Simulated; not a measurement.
All numbers below come from an electronic-structure code, DFT PBE, scalar-relativistic, plane waves, PAW.

Plane waves to 420 eV, a k mesh through Γ of 14×14×14 on the computed 2-atom cell and Gaussian smearing (0.10 eV); no spin polarisation.

Structure with the computed forces (eV/Å) in the last three columns:

```xyz
2
Lattice="-1.5910 2.4396 2.4991 1.5910 -2.6974 2.7374 1.5910 2.6974 -2.7374" Properties=species:S:1:pos:R:3:forces:R:3 pbc="T T T" pressure_GPa=9.64
Ga   -0.0614    0.0000    0.0000   -0.0880    0.0000    0.0000
Sb    0.0614   -0.1289    2.6183    0.0880    0.0000    0.0000
```

Stress tensor (GPa, compression positive):

```
 3.84  0.00  0.00
 0.00  4.22  3.87
 0.00  3.87 20.87
```

This form isn't the usual stable structure of the compound.

The PBE single point behind this (2 atoms in its input) took 1.7 min of wall time on one thread (processor not recorded). The program was a development build.
